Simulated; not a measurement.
Crystal: CrBr2.

```xyz
3
Lattice="3.7447 -1.8311 0.0000 3.7447 1.8311 0.0000 -0.7268 0.0000 6.4659" Properties=species:S:1:pos:R:3 pbc="T T T"
Br    2.0956    0.0000    4.9579
Br    4.6669    0.0000    1.5080
Cr    0.0000    0.0000    0.0000
```

The cell is a database's computed one.

Base run:

| Quantity | Value |
| --- | --- |
| Program | unnamed code |
| Functional | PBEsol |
| Potentials or basis | all-electron LAPW, scalar-relativistic |
| Cutoff | 250 eV |
| Density cutoff | 999 eV |
| Basis error allowed | 0.002 eV/atom |
| k mesh | 8 × 8 × 4 |
| Occupations | fermi-dirac, width 0.05 eV |
| Spin | collinear spin, ferromagnetic start |
| Starting moments | [0.0, 0.0, 3.0] μB |
| Hubbard terms | Cr d U = 4 eV |

Its results: band gap on the k mesh 1.71 eV, indirect (least direct gap 1.94 eV); pressure -0.6 GPa; net moment 4.00 μB per cell; site moments Br -0.06; Cr +3.79 μB; largest force 0.089 eV/Å.

The run is repeated on the same cell with these changes: hubbard terms from Cr d U = 4 eV to Cr d U = 8 eV. What comes out?

Band gap on the k mesh 2.46 eV, indirect (least direct gap 2.63 eV); pressure 1.0 GPa; net moment 4.00 μB per cell; site moments Br -0.08; Cr +3.84 μB; largest force 0.295 eV/Å.

Caveats: the magnetic state may not be the lowest; U is the effective U less J, on atomic orbitals that reach past the spheres; this functional lacks dispersion, which binds the layers, so the pressure and a relaxed spacing across them are unreliable.

A k mesh can miss the band edges.

Not every run made on this cell is shown here.

Of two timed runs behind this (inputs of 3 atoms), the shorter took 80 s of wall time and the longer 2.8 min, on 4 threads of Arm Neoverse V1. Launch command: `dft run input.yaml --threads 4 --pin off --max-ram 12288MiB --backend cpu --events-out ev --progress --plain --runs-dir out`. The hosts were shared, and the program was a development build.
